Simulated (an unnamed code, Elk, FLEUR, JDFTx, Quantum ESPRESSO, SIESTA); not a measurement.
# LiF: programs and potentials compared

```
F Li
1.0
     0.00000    2.01400    2.01400
     2.01400    0.00000    2.01400
     2.01400    2.01400    0.00000
F Li
1 1
Direct
  0.50000 0.50000 0.50000
  0.00000 0.00000 0.00000
```

Alike in all runs: task band structure; functional PBEsol; k mesh 11 × 11 × 11; occupations fermi-dirac, width 0.05 eV; no spin polarisation; no spin-orbit coupling. Pressure is positive in compression and, in plane waves, holds the error of the finite cutoff, which the unnamed code's Pulay term estimates and takes out. Gaps are the smaller of the mesh's and the band path's.

```tsv
program and potentials	plane-wave cutoff (eV)	notes	band gap (eV)	pressure (GPa)
Quantum ESPRESSO, GBRV 1.5 PBEsol	612	5 valence electrons an atom on average	?	?
FLEUR, all-electron, FLAPW	-	-	8.89	-
Elk, all-electron APW+lo	-	-	8.90	-
JDFTx, PseudoDojo-SR-PBEsol-0.4.1-standard with smoothed tails	1143	5 valence electrons an atom on average	8.94	-
SIESTA, files PseudoDojo sr-pbesol-0.4.1-standard, DZP (energy shift 0.003 Ry; two zetas on semicore shells)	-	atomic basis; 5 valence electrons an atom on average	8.87	-0.82
Quantum ESPRESSO, PseudoDojo 0.4 SR PBEsol stringent	1306	5 valence electrons an atom on average	8.94	-1.51
unnamed code, PAW datasets made for the crystal	380	4 valence electrons an atom on average	8.90	-1.20
JDFTx, PseudoDojo-SR-PBEsol-0.4.1-standard	1143	5 valence electrons an atom on average	8.94	-
unnamed code, all-electron LAPW, scalar-relativistic	-	-	8.90	-1.19
Quantum ESPRESSO, PseudoDojo 0.4.1 SR PBEsol standard	1143	5 valence electrons an atom on average	8.94	-1.41
```

Estimate from the other rows what the run with Quantum ESPRESSO, GBRV 1.5 PBEsol gave.

Band gap 8.90 eV; pressure -1.13 GPa. The other rows, which needn't bracket it: band gap 8.87 to 8.94; pressure -1.51 to -0.82.

Timing (inputs of 2 atoms): PBEsol band structure in the unnamed code (2 runs), 4.5 to 6.8 s each on one thread. Each time covers all that its run computed. The hosts were shared with other jobs. The unnamed code was a development build. The version of Quantum ESPRESSO was 7.5.
